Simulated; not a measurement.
**Ni: the effect of functional**

Ni:

```
Ni
1.0
     0.00000    1.73757    1.73757
     1.73757    0.00000    1.73757
     1.73757    1.73757    0.00000
Ni
1
Direct
  0.00000 0.00000 0.00000
```

Alike in all runs:

```yaml
Program: an electronic-structure code
Task: band structure
Potentials_or_basis: all-electron LAPW, scalar-relativistic
Cutoff: 320 eV (chosen from the basis error)
Basis_error_allowed: 0.001 eV/atom
k_mesh: 13 × 13 × 13
Occupations: fermi-dirac, width 0.05 eV
Spin: collinear spin, ferromagnetic start
Starting_moments: "[1.0] μB"
```

```csv
functional,pressure (GPa),moment (μB)
PBEsol,-2.4,0.63
LDA,?,?
r2SCAN,0.2,0.71
PBE,8.1,0.63
```

**Question.** What does the run with functional LDA give?

**Answer.** Pressure -10.3 GPa; moment 0.62 μB.

Timing: 4 timed runs behind this took 7.1 to 16 s of wall time each, on 2 threads of Intel Xeon Platinum 8488C (Sapphire Rapids). The hosts were shared with other jobs. The program was a development build.
